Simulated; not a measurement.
## MnPd: frozen-core PAW against all-electron methods

```
Mn Pd
1.0
     2.87700    0.00000    0.00000
     0.00000    2.87700    0.00000
     0.00000    0.00000    3.58500
Mn Pd
1 1
Direct
  0.00000 0.00000 0.00000
  0.50000 0.50000 0.50000
```

Atom numbers follow the list: Mn1, Pd2.

Conventional cell: a = 2.877 Å, b = 2.877 Å, c = 3.585 Å, α = 90.00°, β = 90.00°, γ = 90.00°. Mn (atom 1) has 8 Pd at 2.71 Å and 4 Mn at 2.88 Å as nearest neighbours. Pd (atom 2) has 8 Mn at 2.71 Å and 4 Pd at 2.88 Å as nearest neighbours.

The geometry is COD entry 1522067, unchecked; take it as a test cell.

Levels of theory: DFT, PBE, PAW with the program's default frozen-core files, fully relativistic files with spin-orbit coupling; DFT, PBE, all-electron LAPW, Dirac equation with spin-orbit coupling.

For PAW: a Γ-centred 11×11×9 k mesh, Fermi–Dirac smearing of 0.03 eV, cutoff 420 eV, spin-polarised from start moments Mn1 4 μB, magnetisation along z, ending with a spin moment of 4.35 μB in the cell. LAPW targets a basis error of 1 meV/atom. The runs share mesh, smearing and spin set-up. Plane-wave (PAW) pressures include the program's estimate of the Pulay term.

Stress and pressure are positive in compression.

Levels count from the Fermi level.

```tsv
quantity	PAW	LAPW
pressure (GPa)	2.88	2.85
stress xx (GPa)	4.27	4.24
stress zz (GPa)	0.12	0.07
moment of the cell (μB)	4.346	4.347
highest filled level at Γ (eV)	-0.535	-0.534
lowest empty level at Γ (eV)	0.559	0.565
highest filled level at Z (eV)	-0.143	-0.137
lowest empty level at Z (eV)	1.419	1.418
```

PAW's pressure differs from the LAPW value by +0.03 GPa.

Timing: of two timed runs behind this (inputs of 2 atoms), the shorter took 54 s of wall time and the longer 6.3 min, on one thread (processor not recorded). The program was a development build.
